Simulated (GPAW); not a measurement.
# CdO2 (P-3m1) in GPAW: reference runs

Aim: a first look at CdO2 with PBE, on the cell as given.

Everything below comes from runs of GPAW 26.7.0. Logs are shortened: lines on timing, memory, paths and dates and some standing lists are left out, and cuts for length are marked. The log counts tension as positive stress, the text compression.

### 1 The crystal as given

The structure is trigonal, space group P-3m1 (No. 164). The conventional cell has a = 3.476 Å, b = 3.476 Å, c = 4.148 Å, α = 90.00°, β = 90.00°, γ = 120.00°. Cd (site symmetry -3m) has 6 O at 2.25 Å as nearest neighbours. O (site symmetry 3m) has 3 Cd at 2.25 Å as nearest neighbours.

The cell comes from a database or a generator and needn't be the stable form of this composition.

### 2 Single point, PBE

File run.py:

```python
from ase import Atoms
from ase.dft.bandgap import bandgap
from ase.io import write
from ase.units import Bohr, GPa
from gpaw import GPAW, PW
from gpaw.elf import elf_from_dft_calculation

atoms = Atoms(['Cd', 'O', 'O'],
              cell=[[3.4762295762, 0.0, 0.0],
                    [-1.7381147881, 3.0105031223, 0.0],
                    [0.0, 0.0, 4.148076]],
              scaled_positions=[[0.0, 0.0, 0.0],
                                [0.3333333333, 0.6666666667, 0.244219],
                                [0.6666666667, 0.3333333333, 0.755781]],
              pbc=True)

calc = GPAW(mode=PW(800),
            xc='PBE',
            kpts={'size': (9, 9, 7), 'gamma': True},
            occupations={'name': 'fermi-dirac', 'width': 0.05},
            nbands=22,
            convergence={'density': 1e-05, 'energy': 1e-05},
            maxiter=150,
            txt='gpaw.txt')
atoms.calc = calc
energy = atoms.get_potential_energy()
forces = atoms.get_forces()
stress = atoms.get_stress()
calc.write('gs.gpw')
write('result.traj', atoms)
print(f'Energy: {energy:.6f} eV')
print('Forces (eV/A):')
print(forces.round(4))
print('Stress (GPa):', (stress / GPa).round(3))
print('Fermi level:', round(calc.get_fermi_level(), 4), 'eV')
print(f'Gap: {bandgap(calc)[0]:.4f} eV, direct: {bandgap(calc, direct=True)[0]:.4f} eV')

# fields on the real-space grid
write('density.cube', atoms, data=calc.get_pseudo_density() * Bohr**3)
write('potential.cube', atoms, data=calc.get_electrostatic_potential())
write('elf.cube', atoms, data=elf_from_dft_calculation(calc).data)
```

Potentials or basis: GPAW PAW data sets (gpaw-data 1.2.1), pw.

Command:

```console
> OMP_NUM_THREADS=1 python run.py
```

gpaw.txt:

```text
__  _  _
 | _ |_)|_||  |
 |__||  | ||/\| - 26.7.0

Input parameters:
  mode=PW(ecut=800.0),
  convergence={'density': 1e-05, 'energy': 1e-05},
  kpts=MonkhorstPack(size=(9, 9, 7), gamma=True),
  maxiter=150,
  nbands=22,
  occupations=Occupations(name='fermi-dirac', width=0.05),
  xc=XC(name='PBE')

Diagonalizing LCAO Hamiltonian
Converting LCAO to pw mode

            O

         O

       Cd

Atoms  # Å, Bohr magnetons
|   | symbol |         x |        y |        z |    initial magnetic moments |
|---|--------|-----------|----------|----------|-----------------------------|
| 0 |     Cd |  0.000000 | 0.000000 | 0.000000 | ( 0.0000,  0.0000,  0.0000) |
| 1 |      O | -0.000000 | 2.007002 | 1.013039 | ( 0.0000,  0.0000,  0.0000) |
| 2 |      O |  1.738115 | 1.003501 | 3.135037 | ( 0.0000,  0.0000,  0.0000) |

Unit cell  # Å
| periodic |         x |        y |        z |  lengths |     angles |
|----------|-----------|----------|----------|----------|------------|
|      yes |  3.476230 | 0.000000 | 0.000000 | 3.476230 |  90.000000 |
|      yes | -1.738115 | 3.010503 | 0.000000 | 3.476230 |  90.000000 |
|      yes |  0.000000 | 0.000000 | 4.148076 | 4.148076 | 120.000000 |

Number of symmetries: 12
Symmetry operations  # r_c * U_cc + t_c -> r_c
|    | kind |            matrix            |
|----|------|------------------------------|
|  0 |  σ   |  1, 1, 0,  0,-1, 0,  0, 0, 1 |
|  1 |  S6  |  1, 1, 0, -1, 0, 0,  0, 0,-1 |
|  2 |  E   |  1, 0, 0,  0, 1, 0,  0, 0, 1 |
|  3 |  C2  |  1, 0, 0, -1,-1, 0,  0, 0,-1 |
|  4 |  C2  |  0, 1, 0,  1, 0, 0,  0, 0,-1 |
|  5 |  C3  |  0, 1, 0, -1,-1, 0,  0, 0, 1 |
|  6 |  S6  |  0,-1, 0,  1, 1, 0,  0, 0,-1 |
|  7 |  σ   |  0,-1, 0, -1, 0, 0,  0, 0, 1 |
|  8 |  σ   | -1, 0, 0,  1, 1, 0,  0, 0, 1 |
|  9 |  i   | -1, 0, 0,  0,-1, 0,  0, 0,-1 |
| 10 |  C3  | -1,-1, 0,  1, 0, 0,  0, 0, 1 |
| 11 |  C2  | -1,-1, 0,  0, 1, 0,  0, 0,-1 |

BZ-sampling:
  Number of BZ points: 567
  Number of IBZ points: 69

  Monkhorst-Pack size: [9, 9, 7]
  Monkhorst-Pack shift: [0, 0, 0]

K-points  # in reciprocal-cell coordinates
|     |                                coordinates |     weight |
|-----|--------------------------------------------|------------|
|   0 | (  0.00000000,   0.00000000,   0.00000000) | 0.00176367 |
|   1 | (  0.00000000,   0.00000000,   0.14285714) | 0.00352734 |
|   2 | (  0.00000000,   0.00000000,   0.28571429) | 0.00352734 |
|   3 | (  0.00000000,   0.00000000,   0.42857143) | 0.00352734 |
|   4 | (  0.11111111,   0.00000000,  -0.42857143) | 0.01058201 |
|   5 | (  0.11111111,   0.00000000,  -0.28571429) | 0.01058201 |
|   6 | (  0.11111111,   0.00000000,  -0.14285714) | 0.01058201 |
|   7 | (  0.11111111,   0.00000000,   0.00000000) | 0.01058201 |
|   8 | (  0.11111111,   0.00000000,   0.14285714) | 0.01058201 |
|   9 | (  0.11111111,   0.00000000,   0.28571429) | 0.01058201 |
| ... |                                            |            |
|  68 | (  0.44444444,   0.44444444,   0.42857143) | 0.02116402 |

Plane wave coefficients: 2262
Cutoff: 800.0 eV

Spin-components: 1 (collinear spins)
Bands:           22
Projectors:      16
Spin-degeneracy: 2
Datatype:        complex128

Parallelization:
  kpt:    1
  domain: 1
  band:   1

Density:
  Valence electrons: 24.0
  Components: 1
  Grid points: [24 24 28]
  Charge: 0.0  # |e|

Potential:
  Grid points: [24 24 28]

species:
  Cd:
    name:    Cadmium
    Z:       48.0
    valence: 12
    core:    36
    charge:  0.0  # [|e|]
    compensation charges:
      type: gauss
      rc: 0.38  # [Å]
      lmax: 2
    cutoffs:
      filter: 2.12  # [Å]
      core: 2.62  # [Å]
    projectors
    | kind |    occ | energy [eV] | rcut [Å] |
    |------|--------|-------------|----------|
    |   5s |  2.000 |      -5.655 |    1.191 |
    |   5p |  0.000 |      -1.186 |    1.228 |
    |   4d | 10.000 |     -11.739 |    1.164 |
    |    s |        |      21.556 |    1.191 |
    |    p |        |      26.026 |    1.228 |
    |    d |        |      15.473 |    1.164 |

    Using partial waves for Cd as LCAO basis

  O:
    name:    Oxygen
    Z:       8.0
    valence: 6
    core:    2
    charge:  0.0  # [|e|]
    compensation charges:
      type: gauss
      rc: 0.21  # [Å]
      lmax: 2
    cutoffs:
      filter: 1.17  # [Å]
      core: 0.83  # [Å]
    projectors
    | kind |    occ | energy [eV] | rcut [Å] |
    |------|--------|-------------|----------|
    |   2s |  2.000 |     -23.961 |    0.688 |
    |   2p |  4.000 |      -9.029 |    0.598 |
    |    s |        |       3.251 |    0.688 |
    |    p |        |      18.182 |    0.598 |
    |    d |        |       0.000 |    0.619 |

    Using partial waves for O as LCAO basis

Reference energy: -156254.822939  # eV

eigensolver:
  PPCG
  Converge bands: occupied
  niter=2

density mixing:
  MSR1-Mixer
  Pratt-step length: 0.05
  Maximum mixing coefficient: 0.75
  Old densities: 10
  SVD Regularization: 0.005
  Good broyden scale: 1.0
  Trust region scale: 1.0
  Backstep threshold: 4.0
  History deletion threshold: 6.0
  Fourier metric: weight=20.0, sigma=0.015

occupation numbers:
  Fermi-Dirac:
    width: 0.0500  # eV

poisson solver:
  ecut: 6400.0  # eV

xc functional:
  name: PBE with 2 nearest neighbor stencil

convergence criteria:
- Maximum integral of absolute [dens]ity change: 1e-05 electrons / valence electron
- Maximum [total energy] change in last 3 cyles: 1e-05 eV / valence electron
- Maximum integral of absolute [eigenst]ate change: 4e-08 eV^2 / valence electron
maximum number of iterations: 150

SCF iterations
|iter     | |      energy | eigst |  dens |
|---------|-|-------------|-------|-------|
|iter:   1| |  -12.996503 | -0.39 |       |
|iter:   2| |  -12.235539 | -2.06 | -0.94 |
|iter:   3| |  -11.127239 | -1.53 | -1.04 |
|iter:   4| |  -11.078001 | -3.01 | -1.45 |
|iter:   5| |  -11.072193 | -3.23 | -1.66 |
|iter:   6| |  -11.071871 | -4.17 | -2.30 |
|iter:   7| |  -11.071926 | -5.62 | -2.98 |
|iter:   8| |  -11.071934c| -6.71 | -3.48 |
|iter:   9| |  -11.071937c| -7.49c| -4.06 |
|iter:  10| |  -11.071937c| -7.82c| -4.80 |
|iter:  11| |  -11.071937c| -8.46c| -5.30c|

Converged in 11 steps
Energy contributions relative to reference atoms: (reference = -156254.822939)

Energy contributions:
  Kinetic:          16.054126
  Coulomb:         -16.052897
  Zero:              0.464649
  External:          0.000000
  Xc:              -11.517473
  Entropy:          -0.040681
  Spinorbit:         0.000000
  ----------------------------
  Free energy:     -11.092277
  Extrapolated:    -11.071937

dipole moment: (-5.698888, -9.870764, -13.600611)  # |e|*Ang

Fermi level: 2.317
Eigenvalues  # (at kpt = [0.000, 0.000, 0.000])
| band index |      eig [eV] | occ [0-2] |
|------------|---------------|-----------|
|          0 |       -14.821 |     2.000 |
|        ... |               |           |
|          4 |        -4.547 |     2.000 |
|          5 |        -3.942 |     2.000 |
|          6 |        -3.942 |     2.000 |
|          7 |         0.155 |     2.000 |
|          8 |         1.362 |     2.000 |
|          9 |         1.362 |     2.000 |
[... 8 lines left out ...]
|         18 |        20.760 |     0.000 |
|         19 |        21.859 |     0.000 |
|        ... |               |           |
|         21 |        22.051 |     0.000 |

No gap
No difference between direct/indirect transitions

Forces  # eV/Ang
|       x |        y |        z |
|---------|----------|----------|
| 0.00000 |  0.00000 |  0.00000 |  # Cd   0
| 0.00000 | -0.00000 | -0.13996 |  # O    1
| 0.00000 | -0.00000 |  0.13996 |  # O    2

Stress tensor  # eV/Ang^3
|         x |         y |         z |
|-----------|-----------|-----------|
|  0.039574 | -0.000000 |  0.000000 |
| -0.000000 |  0.039574 | -0.000000 |
|  0.000000 | -0.000000 |  0.035784 |

# Writing to gs.gpw (mode='')
```

Run time: 69 s. Hardware: 1 thread of Arm Neoverse V1, shared host; peak memory 0.23 GiB.

What came out:

- Free energy: -11.0923 eV
- Pressure: -6.1 GPa
- Largest force: 0.140 eV/Å
- Band gap on the k mesh: none (metal or under the smearing width)

Forces in eV/Å, atoms in the order of the input:
```
Cd   0.000  0.000  0.000
O    0.000  0.000 -0.140
O    0.000  0.000  0.140
```
